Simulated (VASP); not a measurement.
**Ba2TiO4: single point with PBE**

Ba2TiO4:

```
Ba Ti O
1.0
     3.98205    0.00000    0.00000
     0.00000    3.98205    0.00000
     0.00000    0.00000    8.78815
Ba Ti O
2 1 4
Cartesian
  -0.0361 0.0181 2.4410
  0.0517 -0.0294 6.4117
  1.9994 1.9907 4.4275
  2.0184 0.0341 4.3699
  2.0145 2.0213 2.4223
  1.9673 2.0004 6.3716
  -0.0236 1.9836 4.4091
```

The cell comes from a database or a generator and needn't be the stable form of this composition.

The cell isn't the ideal one: atoms moved at random, drawn with an rms of 0.05 Å.

- Program: VASP 6.6.1
- Task: single point
- Functional: PBE
- Potentials or basis: VASP PAW PBE potentials, release 64 (Ba_sv, Ti_sv, O)
- Cutoff: 520 eV
- k mesh: 7 × 7 × 3
- Occupations: fermi-dirac, width 0.05 eV
- Spin: no spin polarisation

- Pressure: 0.4 GPa
- Largest force: 0.784 eV/Å
- Band gap on the k mesh: 1.90 eV, indirect (least direct gap 1.96 eV)

Forces in eV/Å, atoms in the order of the input:
```
Ba   0.124 -0.018 -0.041
Ba  -0.152  0.108 -0.306
Ti   0.045 -0.059 -0.780
O   -0.247 -0.283  0.452
O   -0.178  0.005  0.010
O    0.038  0.069  0.435
O    0.369  0.179  0.230
```

Stress tensor (GPa, compression positive):
```
 0.22 -0.03 -0.15
-0.03  0.17  0.47
-0.15  0.47  0.92
```

Levels at points of the mesh, in eV from the valence-band top:
```csv
k point,band 26,band 27,band 28,band 29,band 30,band 31
"(0.00, 0.00, 0.00)",-0.37,-0.09,-0.06,1.90,1.91,3.03
```

It took 8.2 min on 1 thread of Intel(R) Xeon(R) Platinum 8259CL CPU @ 2.50GHz (Skylake/Cascade Lake), on a shared host, peak memory 0.48 GiB.

Caveat: spin-orbit coupling is left out, which moves the levels of the heavy elements; an odd mesh through Γ misses points on the zone boundary, where band edges often lie.
